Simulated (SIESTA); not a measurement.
NiI2:

```
CELL_PARAMETERS angstrom
1.94600 1.12352 6.54467
-1.94600 1.12352 6.54467
0.00000 -2.24705 6.54467
ATOMIC_POSITIONS crystal
I 0.75000 0.75000 0.75000
I 0.25000 0.25000 0.25000
Ni 0.00000 0.00000 0.00000
```

Base run:

| Item | Value |
| --- | --- |
| Program | SIESTA 5.4.2 |
| Functional | LDA |
| Potentials or basis | PseudoDojo 0.4 standard (LDA files) |
| Basis | DZP (energy shift 0.003 Ry; two zetas on semicore shells) |
| Grid cutoff | 800 Ry |
| Energy shift | 0.003 Ry |
| k mesh | 8 × 8 × 8 |
| Occupations | fermi-dirac, width 0.05 eV |
| Spin | collinear spin, ferromagnetic start |
| Starting moments | [0.0, 0.0, 1.0] μB |

Its results: band gap on the k mesh none (metal or under the smearing width); pressure -5.5 GPa; net moment 1.83 μB per cell; site moments I +0.33; Ni +1.17 μB; largest force 1.135 eV/Å.

Question: The run is repeated on the same cell with these changes: functional from LDA to PBEsol; potentials or basis from PseudoDojo 0.4 standard (LDA files) to PseudoDojo 0.4 standard (PBEsol files). What comes out?

Answer: Band gap on the k mesh none (metal or under the smearing width); pressure -3.3 GPa; net moment 1.94 μB per cell; site moments I +0.35; Ni +1.25 μB; largest force 0.973 eV/Å.

Caveats: short orbitals over semicore shells can move pressures by several GPa; the basis of atomic orbitals isn't converged, which shifts pressures, moduli and gaps; semilocal functionals often make such compounds metallic where correlation or magnetic order opens a gap, which also shifts bond lengths; forces of over 1 eV/Å show positions far from the minimum, so gaps and moduli don't describe the material at rest (some runs).

Not every run made on this cell is shown here.

Wall time of the runs with 3 atoms in the input: LDA band structure, 2.2 min; PBEsol band structure, 2.8 min. They ran on one thread of AMD EPYC 9R45 (Zen 5). Launch command of the longer: `siesta < NiI2.fdf > NiI2.out 2>&1`. Each time covers all that its run computed. The hosts were shared with other jobs.
